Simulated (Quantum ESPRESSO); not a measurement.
# W (Fm-3m) in Quantum ESPRESSO: notebook

One crystal, W, is run at these levels: r2SCAN; tasks: single point, equation of state.

Everything below comes from runs of Quantum ESPRESSO 7.5. Logs are shortened: lines on timing, memory, paths and dates and some standing lists are left out, and cuts for length are marked.

### Step 1. The structure

The structure is cubic, space group Fm-3m (No. 225). The conventional cell has a = 4.060 Å, b = 4.060 Å, c = 4.060 Å, α = 90.00°, β = 90.00°, γ = 90.00°. W (site symmetry m-3m) has 12 W at 2.87 Å as nearest neighbours.

This isn't the form of W at room conditions, which is bcc.

### Step 2. Single point, r2SCAN, 15.73 Å³/atom

pw.in reads:

```
&CONTROL
  calculation = 'scf'
  prefix = 'pwscf'
  outdir = './tmp'
  pseudo_dir = './pseudo'
  tstress = .true.
  disk_io = 'nowf'
/
&SYSTEM
  ibrav = 0
  nat = 1
  ntyp = 1
  ecutwfc = 75
  nbnd = 21
  input_dft = 'r2scan'
  occupations = 'smearing'
  smearing = 'fd'
  degauss = 0.00367493
  nosym = .true.
  nr1 = 32
  nr2 = 32
  nr3 = 32
/
&ELECTRONS
  conv_thr = 1d-08
  electron_maxstep = 120
  mixing_beta = 0.5
/
ATOMIC_SPECIES
W    183.8400 W_ONCV_PBE-1.2.upf
CELL_PARAMETERS angstrom
   0.0000000000    1.9885598007    1.9885598007
   1.9885598007    0.0000000000    1.9885598007
   1.9885598007    1.9885598007    0.0000000000
ATOMIC_POSITIONS crystal
W      0.0000000000    0.0000000000    0.0000000000
K_POINTS automatic
8 8 8 0 0 0
```

Potentials or basis: SG15 PBE 1.2.

Run with:

```bash
$ OMP_NUM_THREADS=1 mpirun -n 2 pw.x -nk 2 -in pw.in > pw.out
```

pw.out:

```text
This program is part of the open-source Quantum ESPRESSO suite
     for quantum simulation of materials; please cite
         "P. Giannozzi et al., J. Phys.:Condens. Matter 21 395502 (2009);
         "P. Giannozzi et al., J. Phys.:Condens. Matter 29 465901 (2017);
         "P. Giannozzi et al., J. Chem. Phys. 152 154105 (2020);
     in publications or presentations arising from this work. More details at

     IMPORTANT: XC functional enforced from input :
     Exchange-correlation= R2SCAN
                           (   0   0   0   0   0 497 498)
     Any further DFT definition will be discarded
     Please, verify this is what you really want

     K-points division:     npool     =       2
     Subspace diagonalization in iterative solution of the eigenvalue problem:
     a serial algorithm will be used

     G-vector sticks info
     --------------------
     sticks:   dense  smooth     PW     G-vecs:    dense   smooth      PW
     Sum         583     583    199                 9377     9377    1807

     Using Slab Decomposition

     bravais-lattice index     =            0
     lattice parameter (alat)  =       5.3144  a.u.
     unit-cell volume          =     106.1311 (a.u.)^3
     number of atoms/cell      =            1
     number of atomic types    =            1
     number of electrons       =        28.00
     number of Kohn-Sham states=           21
     kinetic-energy cutoff     =      75.0000  Ry
     charge density cutoff     =     300.0000  Ry
     scf convergence threshold =      1.0E-08
     mixing beta               =       0.5000
     number of iterations used =            8  plain     mixing
     Exchange-correlation= R2SCAN
                           (   0   0   0   0   0 497 498)

     celldm(1)=   5.314379  celldm(2)=   0.000000  celldm(3)=   0.000000
     celldm(4)=   0.000000  celldm(5)=   0.000000  celldm(6)=   0.000000

     crystal axes: (cart. coord. in units of alat)
               a(1) = (   0.000000   0.707107   0.707107 )
               a(2) = (   0.707107   0.000000   0.707107 )
               a(3) = (   0.707107   0.707107   0.000000 )

     reciprocal axes: (cart. coord. in units 2 pi/alat)
               b(1) = ( -0.707107  0.707107  0.707107 )
               b(2) = (  0.707107 -0.707107  0.707107 )
               b(3) = (  0.707107  0.707107 -0.707107 )

     PseudoPot. # 1 for W  read from file:
     W_ONCV_PBE-1.2.upf
     Pseudo is Norm-conserving, Zval = 28.0
     Generated using ONCVPSP code by D. R. Hamann
     Using radial grid of  602 points,  8 beta functions with:
                l(1) =   0
                l(2) =   0
                l(3) =   1
                l(4) =   1
                l(5) =   2
                l(6) =   2
                l(7) =   3
                l(8) =   3

     atomic species   valence    mass     pseudopotential
     W                28.00   183.84000     W ( 1.00)

     No symmetry found

   Cartesian axes

     site n.     atom                  positions (alat units)
         1        W      tau(   1) = (   0.0000000   0.0000000   0.0000000  )

     number of k points=   260  Fermi-Dirac smearing, width (Ry)=  0.0037

     Number of k-points >= 100: set verbosity='high' to print them.

     Dense  grid:     9377 G-vectors     FFT dimensions: (  32,  32,  32)

     WARNING: libxc functional with ID  497 depends
      on external parameters: check the user_guide of
      QE if you need to modify them or to check their
      default values.

     WARNING: libxc functional with ID  498 depends
      on external parameters: check the user_guide of
      QE if you need to modify them or to check their
      default values.

     Initial potential from superposition of free atoms

     starting charge      27.9330, renormalised to      28.0000
     Starting wfcs are random

     Self-consistent Calculation

     iteration #  1     ecut=    75.00 Ry     beta= 0.50
     Davidson diagonalization with overlap
     ethr =  1.00E-02,  avg # of iterations =  8.0

     total energy              =    -542.53736391 Ry
     estimated scf accuracy    <      48.43257439 Ry

     iteration #  2     ecut=    75.00 Ry     beta= 0.50
     Davidson diagonalization with overlap
     ethr =  1.00E-02,  avg # of iterations =  1.0

     total energy              =    -542.75481618 Ry
     estimated scf accuracy    <      14.35191161 Ry

     iteration #  3     ecut=    75.00 Ry     beta= 0.50
     Davidson diagonalization with overlap
     ethr =  1.00E-02,  avg # of iterations =  1.0

     total energy              =    -542.76444565 Ry
     estimated scf accuracy    <       0.06256257 Ry

     iteration #  4     ecut=    75.00 Ry     beta= 0.50
     Davidson diagonalization with overlap
     ethr =  2.23E-04,  avg # of iterations =  1.2

     total energy              =    -542.76503758 Ry
     estimated scf accuracy    <       0.00153705 Ry

     iteration #  5     ecut=    75.00 Ry     beta= 0.50
     Davidson diagonalization with overlap
     ethr =  5.49E-06,  avg # of iterations =  2.3

     total energy              =    -542.76505563 Ry
     estimated scf accuracy    <       0.00011983 Ry

     iteration #  6     ecut=    75.00 Ry     beta= 0.50
     Davidson diagonalization with overlap
     ethr =  4.28E-07,  avg # of iterations =  1.3

     total energy              =    -542.76506124 Ry
     estimated scf accuracy    <       0.00003125 Ry

     iteration #  7     ecut=    75.00 Ry     beta= 0.50
     Davidson diagonalization with overlap
     ethr =  1.12E-07,  avg # of iterations =  1.0

     total energy              =    -542.76506145 Ry
     estimated scf accuracy    <       0.00000030 Ry

     iteration #  8     ecut=    75.00 Ry     beta= 0.50
     Davidson diagonalization with overlap
     ethr =  1.08E-09,  avg # of iterations =  2.0

     total energy              =    -542.76506146 Ry
     estimated scf accuracy    <       0.00000003 Ry

     iteration #  9     ecut=    75.00 Ry     beta= 0.50
     Davidson diagonalization with overlap
     ethr =  1.20E-10,  avg # of iterations =  1.3

     End of self-consistent calculation

     Number of k-points >= 100: set verbosity='high' to print the bands.

     the Fermi energy is    34.5752 ev

!    total energy              =    -542.76506147 Ry
     estimated scf accuracy    <          3.2E-09 Ry
     smearing contrib. (-TS)   =      -0.00095801 Ry
     internal energy E=F+TS    =    -542.76410346 Ry

     The total energy is F=E-TS. E is the sum of the following terms:
     one-electron contribution =    -117.53566728 Ry
     hartree contribution      =      94.59825227 Ry
     xc contribution           =     -41.55483896 Ry
     ewald contribution        =    -478.27184949 Ry

     convergence has been achieved in   9 iterations

     Computing stress (Cartesian axis) and pressure

          total   stress  (Ry/bohr**3)                   (kbar)     P=      -24.42
  -0.00016598  -0.00000000   0.00000000          -24.42       -0.00        0.00
  -0.00000000  -0.00016598   0.00000000           -0.00      -24.42        0.00
   0.00000000   0.00000000  -0.00016597            0.00        0.00      -24.42

=------------------------------------------------------------------------------=
   JOB DONE.
=------------------------------------------------------------------------------=
```

Wall time 71 s (2 MPI ranks of Intel Xeon 6975P-C (Granite Rapids), shared host); peak memory 0.22 GiB.

Results:

```yaml
Free_energy: -7384.6949 eV
Pressure: -2.4 GPa
Band_gap_on_the_k_mesh: none (metal or under the smearing width)
```

Caveat: the k mesh is coarse; the potentials were made for another functional, which shifts forces and pressure.

### Step 3. Single point, r2SCAN, 16.06 Å³/atom

pw.in: that of step 2 with these lines changed.

```diff
@@ -31,5 +31,5 @@
 CELL_PARAMETERS angstrom
-   0.0000000000    1.9885598007    1.9885598007
-   1.9885598007    0.0000000000    1.9885598007
-   1.9885598007    1.9885598007    0.0000000000
+   0.0000000000    2.0025642044    2.0025642044
+   2.0025642044    0.0000000000    2.0025642044
+   2.0025642044    2.0025642044    0.0000000000
 ATOMIC_POSITIONS crystal
```

Potentials or basis: SG15 PBE 1.2.

Run with:

```bash
$ OMP_NUM_THREADS=1 mpirun -n 2 pw.x -nk 2 -in pw.in > pw.out
```

Run time: 71 s. Hardware: 2 MPI ranks of Intel Xeon 6975P-C (Granite Rapids), shared host; peak memory 0.22 GiB.

It converged, with:

```
Free energy            : -7384.6835 eV
Pressure               : -8.5 GPa
Band gap on the k mesh : none (metal or under the smearing width)
```

Caveat: the k mesh is coarse; the potentials were made for another functional, which shifts forces and pressure.

### Step 4. Single point, r2SCAN, 16.40 Å³/atom

pw.in: that of step 3 with these lines changed.

```diff
@@ -31,5 +31,5 @@
 CELL_PARAMETERS angstrom
-   0.0000000000    2.0025642044    2.0025642044
-   2.0025642044    0.0000000000    2.0025642044
-   2.0025642044    2.0025642044    0.0000000000
+   0.0000000000    2.0163754284    2.0163754284
+   2.0163754284    0.0000000000    2.0163754284
+   2.0163754284    2.0163754284    0.0000000000
 ATOMIC_POSITIONS crystal
```

Run with:

```bash
$ OMP_NUM_THREADS=1 mpirun -n 2 pw.x -nk 2 -in pw.in > pw.out
```

Wall time 75 s (2 MPI ranks of Intel Xeon 6975P-C (Granite Rapids), shared host); peak memory 0.22 GiB.

It converged, with:

| Quantity | Value |
| --- | --- |
| Free energy | -7384.6602 eV |
| Pressure | -14.0 GPa |
| Band gap on the k mesh | none (metal or under the smearing width) |

Caveat: the k mesh is coarse; the potentials were made for another functional, which shifts forces and pressure.

### Step 5. Single point, r2SCAN, 16.73 Å³/atom

pw.in: that of step 4 with these lines changed.

```diff
@@ -31,5 +31,5 @@
 CELL_PARAMETERS angstrom
-   0.0000000000    2.0163754284    2.0163754284
-   2.0163754284    0.0000000000    2.0163754284
-   2.0163754284    2.0163754284    0.0000000000
+   0.0000000000    2.0300000000    2.0300000000
+   2.0300000000    0.0000000000    2.0300000000
+   2.0300000000    2.0300000000    0.0000000000
 ATOMIC_POSITIONS crystal
```

Run with:

```bash
$ OMP_NUM_THREADS=1 mpirun -n 2 pw.x -nk 2 -in pw.in > pw.out
```

It took 75 s on 2 MPI ranks of Intel Xeon 6975P-C (Granite Rapids), shared host; peak memory 0.22 GiB.

It converged, with:

```yaml
Free_energy: -7384.6259 eV
Pressure: -18.9 GPa
Band_gap_on_the_k_mesh: none (metal or under the smearing width)
```

Caveat: the k mesh is coarse; the potentials were made for another functional, which shifts forces and pressure.

### Step 6. Single point, r2SCAN, 17.07 Å³/atom

pw.in: that of step 5 with these lines changed.

```diff
@@ -31,5 +31,5 @@
 CELL_PARAMETERS angstrom
-   0.0000000000    2.0300000000    2.0300000000
-   2.0300000000    0.0000000000    2.0300000000
-   2.0300000000    2.0300000000    0.0000000000
+   0.0000000000    2.0434441004    2.0434441004
+   2.0434441004    0.0000000000    2.0434441004
+   2.0434441004    2.0434441004    0.0000000000
 ATOMIC_POSITIONS crystal
```

Potentials or basis: SG15 PBE 1.2.

Run with:

```bash
$ OMP_NUM_THREADS=1 mpirun -n 2 pw.x -nk 2 -in pw.in > pw.out
```

Run time: 77 s. Hardware: 2 MPI ranks of Intel Xeon 6975P-C (Granite Rapids), shared host; peak memory 0.22 GiB.

Results (log left out):

```yaml
Free_energy: -7384.5818 eV
Pressure: -23.4 GPa
Band_gap_on_the_k_mesh: none (metal or under the smearing width)
```

Caveat: the k mesh is coarse; the potentials were made for another functional, which shifts forces and pressure.

### Step 7. Single point, r2SCAN, 17.40 Å³/atom

pw.in: that of step 6 with these lines changed.

```diff
@@ -31,5 +31,5 @@
 CELL_PARAMETERS angstrom
-   0.0000000000    2.0434441004    2.0434441004
-   2.0434441004    0.0000000000    2.0434441004
-   2.0434441004    2.0434441004    0.0000000000
+   0.0000000000    2.0567135898    2.0567135898
+   2.0567135898    0.0000000000    2.0567135898
+   2.0567135898    2.0567135898    0.0000000000
 ATOMIC_POSITIONS crystal
```

Run with:

```bash
$ OMP_NUM_THREADS=1 mpirun -n 2 pw.x -nk 2 -in pw.in > pw.out
```

Wall time 77 s (2 MPI ranks of Intel Xeon 6975P-C (Granite Rapids), shared host); peak memory 0.2 GiB.

The run converged. Its results:

```
Free energy            : -7384.5288 eV
Pressure               : -27.4 GPa
Band gap on the k mesh : none (metal or under the smearing width)
```

Caveat: the k mesh is coarse; the potentials were made for another functional, which shifts forces and pressure.

### Step 8. Single point, r2SCAN, 17.73 Å³/atom

pw.in: that of step 7 with these lines changed.

```diff
@@ -31,5 +31,5 @@
 CELL_PARAMETERS angstrom
-   0.0000000000    2.0567135898    2.0567135898
-   2.0567135898    0.0000000000    2.0567135898
-   2.0567135898    2.0567135898    0.0000000000
+   0.0000000000    2.0698140295    2.0698140295
+   2.0698140295    0.0000000000    2.0698140295
+   2.0698140295    2.0698140295    0.0000000000
 ATOMIC_POSITIONS crystal
```

Run with:

```bash
$ OMP_NUM_THREADS=1 mpirun -n 2 pw.x -nk 2 -in pw.in > pw.out
```

Wall time 80 s (2 MPI ranks of Intel Xeon 6975P-C (Granite Rapids), shared host); peak memory 0.22 GiB.

Results (log left out):

```
Free energy            : -7384.4679 eV
Pressure               : -31.0 GPa
Band gap on the k mesh : none (metal or under the smearing width)
```

Caveat: the k mesh is coarse; the potentials were made for another functional, which shifts forces and pressure; the cell as given lies far from equilibrium.

### Step 9. Equation of state, r2SCAN

Potentials or basis: SG15 PBE 1.2.

No new run: the results of the series are fitted here.

What came out:

| Item | Value |
| --- | --- |
| Equilibrium volume | 15.61 Å³/atom (rough: see the caveat) |
| Bulk modulus | 311 GPa (rough) |

Energy against volume, from the lowest point:
```csv
volume (Å³/atom),energy (meV/atom)
15.727,0.00
16.062,11.34
16.396,34.68
16.731,68.96
17.065,113.10
17.400,166.09
17.735,226.96
```

Caveat: the k mesh is coarse; the potentials were made for another functional, which shifts forces and pressure; the minimum lies near or beyond the end of the volumes run. Spin-orbit coupling is left out, which matters for the levels of W.
